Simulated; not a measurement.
CeAl3Au:

```
Au Ce Al
1.0
    -2.15886    2.15886    5.45420
     2.15886   -2.15886    5.45420
     2.15886    2.15886   -5.45420
Au Ce Al
1 1 3
Direct
  0.62933 0.62933 0.00000
  0.99126 0.99126 0.00000
  0.75299 0.25299 0.50000
  0.25299 0.75299 0.50000
  0.40144 0.40144 0.00000
```

The cell is a database's computed one.

Alike in all runs: program unnamed; functional PBEsol; potentials or basis built-in PAW; cutoff 420 eV (not typed: the program's choice for these potentials); k mesh 9 × 9 × 9; occupations fermi-dirac, width 0.05 eV.

The same cell was started in several ways:

```csv
start,free energy over the lowest (meV/atom),net moment (μB),site or absolute moments (μB),gap
no spin polarisation,5.8,-,-,none (metal or under the smearing width)
"collinear spin, ferromagnetic start of up to 1 μB",0.0,0.76,Au -0.00; Ce +0.72; Al -0.00,none (metal or under the smearing width)
"collinear spin, ferromagnetic start of up to 2.5 μB",0.0,0.76,Au -0.00; Ce +0.72; Al -0.00,none (metal or under the smearing width)
"collinear spin, random start of up to 0.65 μB",0.0,-0.76,Au +0.00; Ce -0.72; Al +0.00,none (metal or under the smearing width)
```

Allowing spin polarisation gains 6 meV/atom. A still lower state may exist.

Caveats: without U or exact exchange the f levels are misplaced, which can close gaps and shift moments and volumes; the magnetic or orbital state may not be the lowest (some runs).

Time and hardware: 4 timed runs behind this (PBEsol single point; inputs of 5 atoms) took 26 to 95 s of wall time each, on one thread of Intel Xeon at 2.3 GHz. Launch command: `dft run input.yaml --threads 1 --pin off --max-ram 3584MiB --backend cpu --events-out ev --progress --plain --runs-dir out`. The hosts were shared, so the times are rough. The program was a development build.
